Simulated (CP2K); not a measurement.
Runs of CP2K 2026.2 on CsAu. Symmetry: Pm-3m, No. 221, cubic system. The conventional cell has a = 4.258 Å, b = 4.258 Å, c = 4.258 Å, α = 90.00°, β = 90.00°, γ = 90.00°. Au (site symmetry m-3m) has 8 Cs at 3.69 Å as nearest neighbours. Cs (site symmetry m-3m) is surrounded by 8 Au at 3.69 Å. 

| level | potentials or basis | smearing | EPS_DEFAULT | NGRIDS | points a segment of the path (NPOINTS) | bands added on the path | CUTOFF of the grids | gap on the mesh (eV) | pressure (GPa) |
| --- | --- | --- | --- | --- | --- | --- | --- | --- | --- |
| TB-mBJ | POTENTIAL_UZH Au GTH-PBE-q11, Cs GTH-PBE-q9; TZVP-MOLOPT-PBE-GTH basis | fermi-dirac 0.1 eV | 1.0E-9 | 4 | 6 | 6 | 700 Ry | (a) | - |
| PBEsol | POTENTIAL_UZH Au GTH-PBE-q11, Cs GTH-PBE-q9; TZVP-MOLOPT-PBE-GTH basis | fermi-dirac 0.05 eV | 1.0E-9 | 4 | 6 | 2 | 500 Ry | 0.76 | -0.4 |
| r2SCAN | POTENTIAL_UZH Au GTH-SCAN-q11, Cs GTH-SCAN-q9; TZVP-MOLOPT-SCAN-GTH basis | fermi-dirac 0.1 eV | 1.0E-10 | 4 | 6 | 6 | 675 Ry | (b) | 0.6 |
| LDA | GTH_POTENTIALS Au GTH-PADE-q11, Cs GTH-PADE-q9; TZVP-MOLOPT-PBE-GTH basis | fermi-dirac 0.05 eV | 1.0E-9 | 5 | 10 | 4 | 500 Ry | 0.81 | -1.8 |

Alike in all rows: task band structure; no spin polarisation; cell as given; k mesh 6 × 6 × 6.

**Question.** Fill in the values left out.

**Answer.** (a) 1.33; (b) 1.19.

Caveats: spin-orbit coupling is left out, which moves the levels of the heavy elements; the basis of atomic orbitals isn't converged, which shifts pressures, moduli and gaps; the potentials were made for another functional, which shifts forces and pressure (some runs); this is a model potential without an energy functional, so only levels have meaning (some runs).

A k mesh can miss the band edges, and the runs leave out spin-orbit coupling on Au, Cs.

Wall times with 2 atoms in the input: LDA band structure, 34 s; PBEsol band structure, 39 s; r2SCAN band structure, 1.7 min; TB-mBJ band structure, 3.7 min. They ran on one thread of AMD EPYC 7R43 (Zen 3). Launch command: `OMP_NUM_THREADS=1 cp2k.psmp -i csau_bands.inp -o csau_bands.out`. Each time covers all that its run computed. The hosts were shared, so the times are rough.
